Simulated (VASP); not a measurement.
# BP (F-43m) in VASP: notebook

Runs on BP. Level: r2SCAN. Tasks: single point.

Everything below comes from runs of VASP 6.6.1. Logs are shortened: lines on timing, memory, paths and dates and some standing lists are left out, and cuts for length are marked.

## Step 1: The crystal as given

Symmetry: F-43m, No. 216, cubic system. The conventional cell has a = 4.538 Å, b = 4.538 Å, c = 4.538 Å, α = 90.00°, β = 90.00°, γ = 90.00°. Around P (site symmetry -43m) lie 4 B at 1.97 Å. B (site symmetry -43m) has 4 P at 1.97 Å as nearest neighbours.

## Step 2: Single point, r2SCAN

Contents of INCAR:

```
SYSTEM = BP
PREC = Normal
ENCUT = 520
EDIFF = 1E-7
ISMEAR = 0
SIGMA = 0.05
LREAL = .FALSE.
LASPH = .TRUE.
NELM = 100
ALGO = Normal
ISIF = 2
LWAVE = .FALSE.
LCHARG = .FALSE.
METAGGA = R2SCAN
LMIXTAU = .TRUE.
ADDGRID = .FALSE.
```

Contents of KPOINTS:

```
regular mesh
0
G
  10 10 10
  0 0 0
```

Contents of POSCAR:

```
BP
1.0
    0.0000000000      2.2690000000      2.2690000000
    2.2690000000      0.0000000000      2.2690000000
    2.2690000000      2.2690000000      0.0000000000
P B
1 1
Direct
    0.7500000000      0.7500000000      0.7500000000
    0.0000000000      0.0000000000      0.0000000000
```

Potentials or basis: VASP PAW PBE potentials, release 64 (P, B).

Command:

```sh
cat potpaw_PBE.64/P/POTCAR potpaw_PBE.64/B/POTCAR > POTCAR
mpirun -np 1 vasp_std > vasp.out
```

OUTCAR:

```text
SYSTEM = BP
   PREC = Normal
   ENCUT = 520
   EDIFF = 1E-7
   ISMEAR = 0
   LREAL = .FALSE.
   LASPH = .TRUE.
   NELM = 100
   ISIF = 2
   METAGGA = R2SCAN

 Found     47 irreducible k-points:

 Following reciprocal coordinates:
            Coordinates               Weight
  0.000000  0.000000  0.000000      1.000000
  0.100000  0.000000  0.000000      8.000000
  0.200000  0.000000  0.000000      8.000000
  0.300000  0.000000  0.000000      8.000000
  0.400000  0.000000  0.000000      8.000000
  0.500000  0.000000  0.000000      4.000000
   k-points           NKPTS =     47   k-points in BZ     NKDIM =     47   number of bands    NBANDS=      8
   number of dos      NEDOS =    301   number of ions     NIONS =      2
   total plane-waves  NPLWV =   5832
   dimension x,y,z NGX =    18 NGY =   18 NGZ =   18
   dimension x,y,z NGXF=    36 NGYF=   36 NGZF=   36
   ions per type =               1   1
   NGX,Y,Z   is equivalent  to a cutoff of   9.33,  9.33,  9.33 a.u.
   NGXF,Y,Z  is equivalent  to a cutoff of  18.65, 18.65, 18.65 a.u.
 SYSTEM =  BP
   PREC   = normal    normal or accurate (medium, high low for compatibility)
   ISTART =      0    job   : 0-new  1-cont  2-samecut
   ICHARG =      2    charge: 1-file 2-atom 10-const
   ISPIN  =      1    spin polarized calculation?
   LNONCOLLINEAR =      F non collinear calculations
   LSORBIT =      F    spin-orbit coupling
   LASPH  =      T    aspherical Exc in radial PAW
   ENCUT  =  520.0 eV  38.22 Ry    6.18 a.u.   5.97  5.97  5.97*2*pi/ulx,y,z
   NELM   =    100;   NELMIN=  2; NELMDL= -5     # of ELM steps
   EDIFF  = 0.1E-06   stopping-criterion for ELM
   LREAL  =      F    real-space projection
   EDIFFG = 0.1E-05   stopping-criterion for IOM
   NSW    =      0    number of steps for IOM
   IBRION =     -1    ionic relax: 0-MD 1-quasi-New 2-CG
   NFREE  =      0    steps in history (QN), initial steepest desc. (CG)
   ISIF   =      2    stress and relaxation
   ISYM   =      2    0-nonsym 1-usesym 2-fastsym
   POTIM  = 0.5000    time-step for ionic-motion
   TEBEG  =    0.0;   TEEND  =   0.0 temperature during run
   PSTRESS=    0.0 pullay stress
   NELECT =       8.0000    total number of electrons
   NUPDOWN=      -1.0000    fix difference up-down
   EMIN   =  10.00;   EMAX   =-10.00  energy-range for DOS
   EFERMI =   0.00;   METHOD = LEGACY
   ISMEAR =     0;   SIGMA  =   0.05  broadening in eV -4-tet -1-fermi 0-gaus
   EFERMI_NEDOS =   21; number of points for ismear=-14 and -15
   IALGO  =     38    algorithm
   IMIX   =      4    mixing-type and parameters
     AMIX     =   0.40;   BMIX     =  1.00
     AMIX_MAG =   1.60;   BMIX_MAG =  1.00
  volume/ion in A,a.u.               =      11.68        78.83
  Fermi-wavevector in a.u.,A,eV,Ry     =   1.145320  2.164342 17.847562  1.311759
  Thomas-Fermi vector in A             =   2.282009
   LORBIT       =      0    0 simple, 1 ext, 2 COOP (PROOUT), +10 PAW based schemes
   METAGGA = R2SCAN    functional components
   LHFCALC =     F    Hartree Fock is set to
   AEXX    =    0.0000 exact exchange contribution
   IVDW    =     0    specifies the selected vdW correction
   LEPSILON=     F    determine dielectric tensor
   LRPA    =     F    only Hartree local field effects (RPA)
 non-spin polarized calculation
 Gauss-broadening in eV      SIGMA  =   0.05
  energy-cutoff  :      520.00
  volume of cell :       23.36
 maximum number of plane-waves:       639
   NGX = 11   NGY = 11   NGZ = 11

 number of electron       7.9999994 magnetization

 Free energy of the ion-electron system (eV)
  ---------------------------------------------------
  ext. energy  EPLUGINS =         0.00000000
  ---------------------------------------------------
  free energy    TOTEN  =       -17.31123992 eV

  energy without entropy =      -17.31123992  energy(sigma->0) =      -17.31123992

 E-fermi :   7.6202     XC(G=0): -11.5008

 val. band max:        7.3889733798   @ k =   0.0000   0.0000   0.0000
 cond. band min:       8.8356054475   @ k =   0.4000   0.4000   0.0000
 fundamental gap:      1.4466320676
 Fermi energy:         7.6202106882

 k-point     1 :       0.0000    0.0000    0.0000
  band No.  band energies     occupation
      1      -8.8704      2.00000
      2       7.3890      2.00000
      3       7.3890      2.00000
      4       7.3890      2.00000
      5      11.0293      0.00000
      6      11.0293      0.00000
      7      11.0293      0.00000
      8      15.3994      0.00000

 k-point     2 :       0.1000    0.0000    0.0000
  band No.  band energies     occupation
      1      -8.6810      2.00000
      2       6.0187      2.00000
      3       7.0772      2.00000
      4       7.0772      2.00000
      5      11.4634      0.00000
      6      11.4634      0.00000
      7      11.5195      0.00000
      8      15.9408      0.00000

 k-point     3 :       0.2000    0.0000    0.0000
  band No.  band energies     occupation
      1      -8.1202      2.00000
      2       3.5551      2.00000
      3       6.4847      2.00000
      4       6.4847      2.00000
      5      11.7685      0.00000
      6      12.2301      0.00000
      7      12.2301      0.00000
      8      17.1902      0.00000

 k-point     4 :       0.3000    0.0000    0.0000
  band No.  band energies     occupation
      1      -7.2195      2.00000
      2       1.0740      2.00000
      3       5.9653      2.00000
      4       5.9653      2.00000
      5      11.6877      0.00000
      6      12.5776      0.00000
      7      12.5776      0.00000
      8      18.1727      0.00000

 k-point     5 :       0.4000    0.0000    0.0000
  band No.  band energies     occupation
      1      -6.0982      2.00000
      2      -1.0499      2.00000
      3       5.6356      2.00000
      4       5.6356      2.00000
      5      11.5727      0.00000
      6      12.5002      0.00000
      7      12.5002      0.00000
      8      18.3559      0.00000

 k-point     6 :       0.5000    0.0000    0.0000
  band No.  band energies     occupation
      1      -5.3785      2.00000
      2      -2.1110      2.00000
      3       5.5241      2.00000
      4       5.5241      2.00000
      5      11.5270      0.00000
      6      12.4192      0.00000
      7      12.4192      0.00000
      8      18.3087      0.00000

 [... further k-points ...]

------------------------ aborting loop because EDIFF is reached ----------------------------------------

  FORCE on cell =-STRESS in cart. coord.  units (eV):
  Direction    XX          YY          ZZ          XY          YZ          ZX
  --------------------------------------------------------------------------------------
  -------------------------------------------------------------------------------------
  Total       -0.0975919     -0.0975919     -0.0975919      0.0000000     -0.0000000      0.0000000
  in kB       -6.6925353     -6.6925353     -6.6925353      0.0000000     -0.0000000      0.0000000
  external PRESSURE =      -6.6925353 kB  Pullay stress =       0.0000000 kB

 VOLUME and BASIS-vectors are now :
 -----------------------------------------------------------------------------
  energy-cutoff  :      520.00
  volume of cell :       23.36
      direct lattice vectors                 reciprocal lattice vectors
     0.000000000  2.269000000  2.269000000    -0.220361393  0.220361393  0.220361393
     2.269000000  0.000000000  2.269000000     0.220361393 -0.220361393  0.220361393
     2.269000000  2.269000000  0.000000000     0.220361393  0.220361393 -0.220361393

 POSITION                                       TOTAL-FORCE (eV/Angst)
 -----------------------------------------------------------------------------------
      3.40350      3.40350      3.40350         0.000000      0.000000      0.000000
      0.00000      0.00000      0.00000        -0.000000     -0.000000     -0.000000
 -----------------------------------------------------------------------------------
    total drift:                               -0.000001     -0.000001     -0.000001

  FREE ENERGIE OF THE ION-ELECTRON SYSTEM (eV)
  ---------------------------------------------------
  free  energy   TOTEN  =       -17.3112399202 eV

  energy  without entropy=      -17.3112399202  energy(sigma->0) =      -17.31123992
```

It took 13 s on 1 thread of Intel Xeon 6975P-C (Granite Rapids), shared host; peak memory 0.12 GiB.

The run converged, but some of its settings lie outside the range that counts as converged, so its numbers aren't taken as properties of the crystal.

What came out:

* Free energy: -17.3112 eV
* Pressure: -0.7 GPa
* Band gap on the k mesh: 1.45 eV, indirect (least direct gap 3.64 eV)

Caveat: the PAW data sets were made with another functional, which shifts forces and pressure a little.

## Step 3: Single point, r2SCAN

INCAR is that of step 2.

KPOINTS is that of step 2.

Contents of POSCAR:

```
BP
1.0
    0.0000000000      2.2690000000      2.2690000000
    2.2690000000      0.0000000000      2.2690000000
    2.2690000000      2.2690000000      0.0000000000
P B
1 1
Direct
    0.7505190000      0.7644060000      0.7695830000
   -0.0083380000     -0.0190460000     -0.0237920000
```

Potentials or basis: VASP PAW PBE potentials, release 64 (P, B).

Command:

```sh
cat potpaw_PBE.64/P/POTCAR potpaw_PBE.64/B/POTCAR > POTCAR
mpirun -np 1 vasp_std > vasp.out
```

OUTCAR:

```text
SYSTEM = BP
   PREC = Normal
   ENCUT = 520
   EDIFF = 1E-7
   ISMEAR = 0
   LREAL = .FALSE.
   LASPH = .TRUE.
   NELM = 100
   ISIF = 2
   METAGGA = R2SCAN

 Found    504 irreducible k-points:

 Following reciprocal coordinates:
            Coordinates               Weight
  0.000000  0.000000  0.000000      1.000000
  0.100000  0.000000  0.000000      2.000000
  0.000000  0.100000  0.000000      2.000000
  0.000000  0.000000  0.100000      2.000000
  0.100000  0.100000  0.100000      2.000000
[... 143 lines left out ...]
------------------------ aborting loop because EDIFF is reached ----------------------------------------

  FORCE on cell =-STRESS in cart. coord.  units (eV):
  Direction    XX          YY          ZZ          XY          YZ          ZX
  --------------------------------------------------------------------------------------
  -------------------------------------------------------------------------------------
  Total        0.6213278      0.8945795      0.9879217      1.3797948      1.7108367      1.4396272
  in kB       42.6086581     61.3473859     67.7484897     94.6218835    117.3236769     98.7249991
  external PRESSURE =      57.2348446 kB  Pullay stress =       0.0000000 kB

 VOLUME and BASIS-vectors are now :
 -----------------------------------------------------------------------------
  energy-cutoff  :      520.00
  volume of cell :       23.36
      direct lattice vectors                 reciprocal lattice vectors
     0.000000000  2.269000000  2.269000000    -0.220361393  0.220361393  0.220361393
     2.269000000  0.000000000  2.269000000     0.220361393 -0.220361393  0.220361393
     2.269000000  2.269000000  0.000000000     0.220361393  0.220361393 -0.220361393

 POSITION                                       TOTAL-FORCE (eV/Angst)
 -----------------------------------------------------------------------------------
      3.48062      3.44911      3.43736        -4.046162     -3.387841     -3.192080
      4.44080      4.46510      4.47587         4.046162      3.387841      3.192080
 -----------------------------------------------------------------------------------
    total drift:                               -0.000784     -0.000222      0.000007

  FREE ENERGIE OF THE ION-ELECTRON SYSTEM (eV)
  ---------------------------------------------------
  free  energy   TOTEN  =       -16.6656409782 eV

  energy  without entropy=      -16.6654763888  energy(sigma->0) =      -16.66555868
```

OSZICAR:

```text
N       E                     dE             d eps       ncg     rms          rms(c)
DAV:   1     0.527353090160E+01    0.52735E+01   -0.41407E+03  8088   0.911E+02
DAV:   2    -0.183248652059E+02   -0.23598E+02   -0.22830E+02 12280   0.115E+02
DAV:   3    -0.185894516486E+02   -0.26459E+00   -0.26451E+00  9440   0.158E+01
[... 12 lines left out ...]
DAV:  16    -0.166656320638E+02   -0.78549E-04   -0.40145E-05 10456   0.842E-02    0.659E-02
DAV:  17    -0.166656380168E+02   -0.59530E-05   -0.40217E-06 11784   0.204E-02    0.405E-02
DAV:  18    -0.166656403301E+02   -0.23134E-05   -0.21336E-06 10408   0.169E-02    0.170E-02
DAV:  19    -0.166656407541E+02   -0.42396E-06   -0.42723E-07  9648   0.742E-03    0.606E-03
DAV:  20    -0.166656410055E+02   -0.25136E-06   -0.19348E-07  6976   0.455E-03    0.945E-04
DAV:  21    -0.166656409782E+02    0.27268E-07   -0.74500E-08  4032   0.268E-03
   1 F= -.16665641E+02 E0= -.16665559E+02  d E =-.164589E-03
```

Run time: 1.9 min. Hardware: 1 thread of Intel Xeon 6975P-C (Granite Rapids), shared host; peak memory 0.2 GiB.

These settings aren't checked as converged: the numbers below hold their error.

What came out:

- Free energy: -16.6656 eV
- Pressure: 5.7 GPa
- Largest force: 6.168 eV/Å
- Band gap on the k mesh: none (metal or under the smearing width)

Caveat: the PAW data sets were made with another functional, which shifts forces and pressure a little.
